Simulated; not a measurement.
**NaInO$_{2}$ (R-3m), stationary points along a deformation path**

The calculation used an electronic-structure code, DFT PBE, scalar-relativistic, plane waves, PAW. Cutoff 420 eV, Γ-centred 12×12×12 k-points, Gaussian smearing of 0.05 eV. No spin polarisation. Energies are free energies at this smearing, counted from the undisturbed cell; pressure is positive in compression.

Zero of the scan (as given, not relaxed at this level; it stands at 4.9 GPa, and it needn't be the usual structure):

```xyz
4
Lattice="1.6229 0.9370 5.4261 -1.6229 0.9370 5.4261 0.0000 -1.8739 5.4261" Properties=species:S:1:pos:R:3 pbc="T T T"
Na    0.0000    0.0000    8.1392
In    0.0000    0.0000    0.0000
O     0.0000    0.0000   12.0207
O     0.0000    0.0000    4.2577
```

At fixed volume and fractional coordinates, lengths along (0.000, 0.000, 1.000) are scaled against those across it; ρ is that ratio over its starting value. V = 12.376 Å³/atom. Δσ is the stress along the axis less the mean stress across it (compression positive).

```csv
ρ,ΔE (meV/atom),Δσ (GPa),space group
0.850,78.2,17.06,R-3m
0.920,22.3,10.00,R-3m
0.960,5.5,5.18,R-3m
1.000,0.0,-0.08,R-3m
1.100,34.9,-14.68,R-3m
1.200,135.7,-30.72,R-3m
```

Task: How does the stress give the slope of the energy, and where is the energy stationary?

Result: Along the path d ln(length) is 2/3 d ln ρ on the axis and −1/3 d ln ρ across it, so dE/d ln ρ = −(2/3) V Δσ: the energy falls with ρ where Δσ is positive. Δσ vanishes or changes sign between ρ = 0.960 and 1.000, a minimum (near 1.00 by linear interpolation). Pairs of stationary points between two samples would go unseen, and could change a minimum read from distant neighbours into a maximum.

Task: Integrate that slope from ρ = 1 to 0.850 by the trapezoid rule.

Result: With V/N in Å³ and 1 eV/Å³ = 160.2 GPa the slopes at ρ = 1.000, 0.960, 0.920, 0.850 are 4, -267, -515, -879 meV/atom per unit of ln ρ. The steps add 5.4 + 16.6 + 55.1 = 77.1 meV/atom, against 78.2 from the energies; the trapezoid rule misses the curvature of the slope within each step.

Forces appear on the atoms along this scan, and letting them relax would lower the energy and soften the response.

Time and hardware: 6 of the runs behind this (PBE single point; inputs of 4 atoms) took 14 to 16 s of wall time each (median 15 s), on one thread (processor not recorded). The program was a development build.
